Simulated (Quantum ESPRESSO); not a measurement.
# SiC (Moissanite 3C) (F-43m) in Quantum ESPRESSO: further runs, part 2 of 3

Quantum ESPRESSO 7.5.

### Step 3. Phonons, LDA

File pw.in:

```
&CONTROL
  calculation = 'scf'
  prefix = 'pwscf'
  outdir = './tmp'
  pseudo_dir = './pseudo'
  tprnfor = .true.
  tstress = .true.
  disk_io = 'low'
/
&SYSTEM
  ibrav = 0
  nat = 2
  ntyp = 2
  ecutwfc = 45
  ecutrho = 360
  nbnd = 9
  occupations = 'smearing'
  smearing = 'fd'
  degauss = 0.00367493
/
&ELECTRONS
  conv_thr = 4d-10
  electron_maxstep = 120
  mixing_beta = 0.5
/
ATOMIC_SPECIES
Si    28.0850 si_lda_v1.uspp.F.UPF
C     12.0110 c_lda_v1.2.uspp.F.UPF
CELL_PARAMETERS angstrom
   0.0000000000    2.1790000000    2.1790000000
   2.1790000000    0.0000000000    2.1790000000
   2.1790000000    2.1790000000    0.0000000000
ATOMIC_POSITIONS crystal
Si     0.0000000000    0.0000000000    0.0000000000
C      0.7500000000    0.7500000000    0.7500000000
K_POINTS automatic
6 6 6 1 1 1
```

File relax.in:

```
&CONTROL
  calculation = 'vc-relax'
  prefix = 'pwscf'
  outdir = './tmp'
  pseudo_dir = './pseudo'
  tprnfor = .true.
  tstress = .true.
  disk_io = 'low'
  nstep = 40
  forc_conv_thr = 0.0001
  etot_conv_thr = 1d-06
/
&SYSTEM
  ibrav = 0
  nat = 2
  ntyp = 2
  ecutwfc = 45
  ecutrho = 360
  nbnd = 9
  occupations = 'smearing'
  smearing = 'fd'
  degauss = 0.00367493
/
&ELECTRONS
  conv_thr = 4d-10
  electron_maxstep = 120
  mixing_beta = 0.5
/
&IONS
  ion_dynamics = 'bfgs'
/
&CELL
  cell_dynamics = 'bfgs'
  press = 0
  press_conv_thr = 0.2
/
ATOMIC_SPECIES
Si    28.0850 si_lda_v1.uspp.F.UPF
C     12.0110 c_lda_v1.2.uspp.F.UPF
CELL_PARAMETERS angstrom
   0.0000000000    2.1790000000    2.1790000000
   2.1790000000    0.0000000000    2.1790000000
   2.1790000000    2.1790000000    0.0000000000
ATOMIC_POSITIONS crystal
Si     0.0000000000    0.0000000000    0.0000000000
C      0.7500000000    0.7500000000    0.7500000000
K_POINTS automatic
6 6 6 1 1 1
```

File scf2.in:

```
&CONTROL
  calculation = 'scf'
  prefix = 'pwscf'
  outdir = './tmp'
  pseudo_dir = './pseudo'
  tprnfor = .true.
  tstress = .true.
  disk_io = 'low'
/
&SYSTEM
  ibrav = 0
  nat = 2
  ntyp = 2
  ecutwfc = 45
  ecutrho = 360
  nbnd = 9
  occupations = 'fixed'
/
&ELECTRONS
  conv_thr = 1d-13
  electron_maxstep = 120
  mixing_beta = 0.5
  startingpot = 'file'
  startingwfc = 'file'
/
ATOMIC_SPECIES
Si    28.0850 si_lda_v1.uspp.F.UPF
C     12.0110 c_lda_v1.2.uspp.F.UPF
CELL_PARAMETERS angstrom
   0.0000000000    2.1641203741    2.1641203741
   2.1641203741    0.0000000000    2.1641203741
   2.1641203741    2.1641203741    0.0000000000
ATOMIC_POSITIONS crystal
Si     0.0000000000    0.0000000000    0.0000000000
C      0.7500000000    0.7500000000    0.7500000000
K_POINTS automatic
6 6 6 1 1 1
```

File ph.in:

```
phonons of SiC
&INPUTPH
  prefix = 'pwscf'
  outdir = './tmp'
  tr2_ph = 1d-18
  fildyn = 'dyn'
  niter_ph = 90
  alpha_mix(1) = 0.7
  epsil = .true.
/
0.0000000000 0.0000000000 0.0000000000
```

File dynmat.in:

```
&INPUT
  fildyn = 'dyn'
  asr = 'crystal'
  lperm = .true.
  filout = 'dynmat.disp'
  fileig = 'dynmat.eig'
/
```

File dynmat_lo.in:

```
&INPUT
  fildyn = 'dyn'
  asr = 'crystal'
  filout = 'dynmat_lo.disp'
  fileig = 'dynmat_lo.eig'
  q(1) = 0
  q(2) = 0
  q(3) = 1
/
```

Potentials or basis: GBRV 1.5 LDA.

Run with:

```sh
$ OMP_NUM_THREADS=1 pw.x -in pw.in > pw.out
$ OMP_NUM_THREADS=1 pw.x -in relax.in > relax.out
$ OMP_NUM_THREADS=1 pw.x -in scf2.in > scf2.out
$ OMP_NUM_THREADS=1 ph.x -in ph.in > ph.out
$ OMP_NUM_THREADS=1 dynmat.x -in dynmat.in > dynmat.out
$ OMP_NUM_THREADS=1 dynmat.x -in dynmat_lo.in > dynmat_lo.out
```

pw.out:

```text
This program is part of the open-source Quantum ESPRESSO suite
     for quantum simulation of materials; please cite
[... 9 lines left out ...]
     --------------------
     sticks:   dense  smooth     PW     G-vecs:    dense   smooth      PW
     Sum         847     421    139                16145     5769    1067

     Using Slab Decomposition

     bravais-lattice index     =            0
     lattice parameter (alat)  =       5.8233  a.u.
     unit-cell volume          =     139.6363 (a.u.)^3
     number of atoms/cell      =            2
     number of atomic types    =            2
     number of electrons       =         8.00
     number of Kohn-Sham states=            9
     kinetic-energy cutoff     =      45.0000  Ry
     charge density cutoff     =     360.0000  Ry
     scf convergence threshold =      4.0E-10
     mixing beta               =       0.5000
     number of iterations used =            8  plain     mixing
     Exchange-correlation= SLA  PZ   NOGX NOGC
                           (   1   1   0   0   0   0   0)

     celldm(1)=   5.823326  celldm(2)=   0.000000  celldm(3)=   0.000000
     celldm(4)=   0.000000  celldm(5)=   0.000000  celldm(6)=   0.000000

     crystal axes: (cart. coord. in units of alat)
               a(1) = (   0.000000   0.707107   0.707107 )
               a(2) = (   0.707107   0.000000   0.707107 )
               a(3) = (   0.707107   0.707107   0.000000 )

     reciprocal axes: (cart. coord. in units 2 pi/alat)
               b(1) = ( -0.707107  0.707107  0.707107 )
[... 70 lines left out ...]

     Dense  grid:    16145 G-vectors     FFT dimensions: (  36,  36,  36)

     Smooth grid:     5769 G-vectors     FFT dimensions: (  25,  25,  25)

     Initial potential from superposition of free atoms

     starting charge       7.9994, renormalised to       8.0000
     Starting wfcs are    8 randomized atomic wfcs +    1 random wfcs

     Self-consistent Calculation

     iteration #  1     ecut=    45.00 Ry     beta= 0.50
     Davidson diagonalization with overlap
     ethr =  1.00E-02,  avg # of iterations =  5.0

     total energy              =     -21.08524783 Ry
     estimated scf accuracy    <       0.45967580 Ry
[... 50 lines left out ...]
     iteration #  9     ecut=    45.00 Ry     beta= 0.50
     Davidson diagonalization with overlap
     ethr =  7.91E-11,  avg # of iterations =  2.0

     End of self-consistent calculation

          k = 0.0589 0.0589 0.0589 (   718 PWs)   bands (ev):

    -5.9622   8.4995   9.1225   9.1225  15.7084  16.5803  16.5885  16.5885
    22.9267
[... 73 lines left out ...]
    -1.2557   1.7850   5.5364   6.1277  11.0074  13.9008  22.5715  22.5879
    23.4934

          k =-0.5303 0.1768-0.0589 (   714 PWs)   bands (ev):

    -2.2997   2.9374   5.2786   6.2908  12.7484  15.7662  19.4073  21.3897
    22.9285

          k =-0.4125 0.0589 0.0589 (   712 PWs)   bands (ev):
[... 51 lines left out ...]
    -2.1557   1.1931   6.1281   7.7000  14.2849  16.8667  17.6640  20.2436
    23.7129

     the Fermi energy is    10.0638 ev

!    total energy              =     -21.20008951 Ry
     estimated scf accuracy    <          2.9E-12 Ry
     smearing contrib. (-TS)   =      -0.00000000 Ry
     internal energy E=F+TS    =     -21.20008951 Ry

     The total energy is F=E-TS. E is the sum of the following terms:
     one-electron contribution =       5.52355118 Ry
     hartree contribution      =       2.31326862 Ry
     xc contribution           =      -8.10568755 Ry
     ewald contribution        =     -20.93122177 Ry

     convergence has been achieved in   9 iterations

     Forces acting on atoms (cartesian axes, Ry/au):

     atom    1 type  1   force =    -0.00000000    0.00000000    0.00000000
     atom    2 type  2   force =     0.00000000   -0.00000000   -0.00000000

     Total force =     0.000000     Total SCF correction =     0.000000

     Computing stress (Cartesian axis) and pressure

          total   stress  (Ry/bohr**3)                   (kbar)     P=      -45.34
  -0.00030823   0.00000000   0.00000000          -45.34        0.00        0.00
   0.00000000  -0.00030823   0.00000000            0.00      -45.34        0.00
   0.00000000   0.00000000  -0.00030823            0.00        0.00      -45.34

=------------------------------------------------------------------------------=
   JOB DONE.
=------------------------------------------------------------------------------=
```

relax.out:

```text
This program is part of the open-source Quantum ESPRESSO suite
     for quantum simulation of materials; please cite
[... 9 lines left out ...]
     --------------------
     sticks:   dense  smooth     PW     G-vecs:    dense   smooth      PW
     Sum         847     421    139                16145     5769    1067
[... 1456 lines left out ...]
  -0.00000052   0.00000000  -0.00000000           -0.08        0.00       -0.00
  -0.00000000  -0.00000052   0.00000000           -0.00       -0.08        0.00
  -0.00000000   0.00000000  -0.00000052           -0.00        0.00       -0.08

=------------------------------------------------------------------------------=
   JOB DONE.
=------------------------------------------------------------------------------=
```

scf2.out:

```text
This program is part of the open-source Quantum ESPRESSO suite
     for quantum simulation of materials; please cite
[... 9 lines left out ...]
     --------------------
     sticks:   dense  smooth     PW     G-vecs:    dense   smooth      PW
     Sum         835     421    139                15665     5601    1067
[... 291 lines left out ...]
  -0.00000053   0.00000000   0.00000000           -0.08        0.00        0.00
   0.00000000  -0.00000053  -0.00000000            0.00       -0.08       -0.00
   0.00000000  -0.00000000  -0.00000053            0.00       -0.00       -0.08

=------------------------------------------------------------------------------=
   JOB DONE.
=------------------------------------------------------------------------------=
```

Results:

```
Free energy                                             : -288.4476 eV
Relaxed volume                                          : 10.14 Å³/atom
Relaxed cell                                            : a = 3.061 Å, b = 3.061 Å, c = 3.061 Å, α = 60.00°, β = 60.00°, γ = 60.00°
Space group after relaxing (to 0.05 Å)                  : F-43m (No. 216)
Pressure after relaxing                                 : 0.0 GPa
Electronic dielectric tensor (diagonal)                 : 6.92
Born charges (mean of the diagonal)                     : Si +2.73; C -2.73 e
Highest phonon frequency at Γ, LO-TO splitting left out : 798 cm⁻¹
Static dielectric tensor (diagonal)                     : 10.30
```

Step by step:
| step | energy change (eV) | largest force (eV/Å) | pressure (GPa) | volume (Å³) |
| --- | --- | --- | --- | --- |
| 1 | 0.0000 | 0.0000 | -4.53 | 20.69 |
| 2 | -0.0059 | 0.0000 | 0.61 | 20.22 |
| 3 | -0.0060 | 0.0000 | -0.02 | 20.27 |
| 4 | -0.0060 | 0.0000 | 0.00 | 20.27 |

Final structure:
```cif
data_structure
_symmetry_space_group_name_H-M 'P 1'
_symmetry_Int_Tables_number 1
_cell_length_a 3.0605
_cell_length_b 3.0605
_cell_length_c 3.0605
_cell_angle_alpha 60.000
_cell_angle_beta 60.000
_cell_angle_gamma 60.000
_cell_volume 20.27
loop_
_atom_site_label
_atom_site_type_symbol
_atom_site_fract_x
_atom_site_fract_y
_atom_site_fract_z
_atom_site_occupancy
Si1 Si 0.00000 0.00000 0.00000 1
C1 C 0.75000 0.75000 0.75000 1
```

Levels at points of the mesh, in eV from the valence-band top:
```
           k point  band 1  band 2  band 3  band 4  band 5  band 6  band 7  band 8
(0.08, 0.08, 0.08)  -15.24   -0.62    0.00    0.00    6.80    7.61    7.61    7.63
```

Phonon frequencies in cm⁻¹ (negative: imaginary):
| q point | frequencies |
| --- | --- |
| (0.000, 0.000, 0.000) | -7 -7 -7 798 798 798 |

Electronic dielectric tensor:
```
6.92 0.00 0.00
0.00 6.92 0.00
0.00 0.00 6.92
```

Born effective charge tensors (e):
atom 1, Si
```
2.73 0.00 0.00
0.00 2.73 0.00
0.00 0.00 2.73
```
atom 2, C
```
-2.73  0.00  0.00
 0.00 -2.73  0.00
 0.00  0.00 -2.73
```

Optical modes at Γ, degenerate ones joined, polar ones without the macroscopic field:
```tsv
cm⁻¹	components	symmetry	active in	IR intensity, summed ((D/Å)²/amu)
798	3	T2	IR and Raman	61.37
```

Zone-centre frequencies without and with the macroscopic field along z (cm⁻¹):
|  | optical modes in rising order |
| --- | --- |
| without | 798 798 798 |
| with the field | 798 798 974 |

Static dielectric tensor, electrons and zone-centre modes:
```
10.30  0.00  0.00
 0.00 10.30  0.00
 0.00  0.00 10.30
```

(Part 2 of 3 ends here.)
